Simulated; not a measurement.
# Electric field gradients in K₂SnH₂Cl₄O

The cell is a diffraction structure from the COD, ions relaxed with PBE at fixed cell.

```cif
data_K2SnH2Cl4O
_symmetry_space_group_name_H-M 'Pnma'
_symmetry_Int_Tables_number 62
_cell_length_a 11.9233
_cell_length_b 9.0768
_cell_length_c 8.1737
_cell_angle_alpha 90.000
_cell_angle_beta 90.000
_cell_angle_gamma 90.000
loop_
_atom_site_label
_atom_site_type_symbol
_atom_site_symmetry_multiplicity
_atom_site_Wyckoff_symbol
_atom_site_fract_x
_atom_site_fract_y
_atom_site_fract_z
K K 8 d 0.8179 0.4824 0.3726
Sn Sn 4 c 0.0104 0.7500 0.9867
H13 H 4 c 0.0468 0.2500 0.4247
H17 H 4 c 0.9610 0.2500 0.5682
Cl21 Cl 4 c 0.8048 0.7500 0.1069
Cl25 Cl 8 d 0.0581 0.5494 0.2069
Cl33 Cl 4 c 0.7372 0.2500 0.1022
O O 4 c 0.9659 0.2500 0.4488
```

One atom of each set is listed.

Level of theory: DFT, r2SCAN, plane waves and PAW, scalar-relativistic, 500 eV cutoff, Γ-centred 2×3×3 k-points, Fermi–Dirac smearing 0.02 eV.

V_zz is the principal component of the electric field gradient with the largest magnitude, η = (V_xx − V_yy)/V_zz and C_Q = eQV_zz/h.

³⁹K: I = 3/2, Q = 60.30 mb; ²H: I = 1, Q = 2.858 mb; ³⁵Cl: I = 3/2, Q = -81.12 mb; ¹⁷O: I = 5/2, Q = -25.58 mb. Q values from Pyykkö, Mol. Phys. 116, 1328 (2018).

Q: What field gradients does the calculation give at each kind of site?

A: 

```csv
site,atoms,first shell,V_zz (10²¹ V/m²),η,C_Q (MHz)
K,8,"1 O at 2.82 Å, 7 Cl at 3.14–3.75 Å",-1.24,0.41,-1.81
Sn,4,3 Cl at 2.62–2.64 Å; also 3 Cl at 3.10–3.25 Å,-10.58,0.12,–
H13,4,1 O at 0.98 Å; also 1 Cl at 2.28 Å,3.53,0.13,0.244
H17,4,1 O at 0.98 Å,3.83,0.13,0.264
Cl21,4,1 Sn at 2.64 Å; also 4 K at 3.20–3.26 Å,7.64,0.11,-15.0
Cl25,8,"1 Sn at 2.62 Å; also 1 H at 2.60 Å, 2 K at 3.22–3.23 Å, 1 Sn at 3.25 Å",8.41,0.25,-16.5
Cl33,4,"1 H at 2.28 Å; also 1 Sn at 3.10 Å, 4 K at 3.14–3.20 Å",3.61,0.17,-7.09
O,4,"2 H at 0.98 Å, angle 105°; also 2 K at 2.82 Å",-15.24,0.76,9.43
```

At H13 and H17 V_zz points along its bond to O (within 2°) in each case. At Cl21 and Cl25 V_zz points along its bond to Sn (within 2°) in each case. At Sn V_zz stands upright on the plane through its three neighbours (within 2°).

Sn has no stable isotope with a ground-state quadrupole moment in the table, so no C_Q is given.

The largest force is 0.5 eV/Å, so the atoms aren't at the calculated equilibrium and relaxing them would move these values. Without spin–orbit coupling (the program notes it for Sn) the gradients can shift by some per cent, and by up to a factor of two, as the program warns. With these PAW files V_zz is typically within 2 to 3 % of all-electron values, but misses above 10 % occur on Sn. The lattice is static: at room temperature water may turn and average the couplings of its hydrogen.

The run took 6 min of wall time (6 min of CPU time) and 2.6 GiB at its peak, on 1 thread of Arm Neoverse V1 (aarch64; 8 cores open to the job, memory cap 3.0 GiB, no GPU), a shared host with a load of 0.8 a core.
